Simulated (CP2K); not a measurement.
Runs of CP2K 2026.2 on HgF2. It takes space group Fm-3m (No. 225, cubic). Conventional cell: a = 5.540 Å, b = 5.540 Å, c = 5.540 Å, α = 90.00°, β = 90.00°, γ = 90.00°. Hg (site symmetry m-3m) has 8 F at 2.40 Å as nearest neighbours. F (site symmetry -43m) is surrounded by 4 Hg at 2.40 Å. 

```tsv
level	potentials or basis	smearing	NGRIDS	points a segment of the path (NPOINTS)	bands added on the path	CUTOFF of the grids	gap on the mesh (eV)	pressure (GPa)
TB-mBJ	POTENTIAL_UZH Hg GTH-PBE-q12, F GTH-PBE-q7; TZVP-MOLOPT-PBE-GTH basis	fermi-dirac 0.01 eV	4	6	4	1100 Ry	(a)	-
PBEsol	POTENTIAL_UZH Hg GTH-PBE-q12, F GTH-PBE-q7; TZVP-MOLOPT-PBE-GTH basis	fermi-dirac 0.01 eV	5	8	2	750 Ry	0.68	1.8
LDA	GTH_POTENTIALS Hg GTH-PADE-q12, F GTH-PADE-q7; TZVP-MOLOPT-PBE-GTH basis	fermi-dirac 0.05 eV	5	8	4	750 Ry	(c)	-4.0
PBE	POTENTIAL_UZH Hg GTH-PBE-q12, F GTH-PBE-q7; TZVP-MOLOPT-PBE-GTH basis	fermi-dirac 0.05 eV	5	8	6	750 Ry	0.88	(b)
r2SCAN	POTENTIAL_UZH Hg GTH-SCAN-q12, F GTH-SCAN-q7; TZVP-MOLOPT-SCAN-GTH basis	fermi-dirac 0.01 eV	5	8	6	1100 Ry	1.17	1.5
```

Alike in all rows: task band structure; no spin polarisation; cell as given; k mesh 8 × 8 × 8.

Problem. Fill in the values left out.

Solution. (a) none; (b) 6.8; (c) 0.63.

Caveats: spin-orbit coupling is left out, which moves the levels of the heavy elements; the basis of atomic orbitals isn't converged, which shifts pressures, moduli and gaps; the potentials were made for another functional, which shifts forces and pressure (some runs); this is a model potential without an energy functional, so only levels have meaning (some runs).

A k mesh can miss the band edges, and the runs leave out spin-orbit coupling on Hg.

Wall time of the runs with 3 atoms in the input: PBEsol band structure, 72 s; LDA band structure, 75 s; PBE band structure, 77 s; r2SCAN band structure, 2.9 min; TB-mBJ band structure, 4.3 min. They ran on one thread of Arm Neoverse N1. Launch command: `OMP_NUM_THREADS=1 cp2k.psmp -i hgf2_bands.inp -o hgf2_bands.out`. The times give a sense of scale, and aren't a controlled comparison. The hosts were shared, so the times are rough.
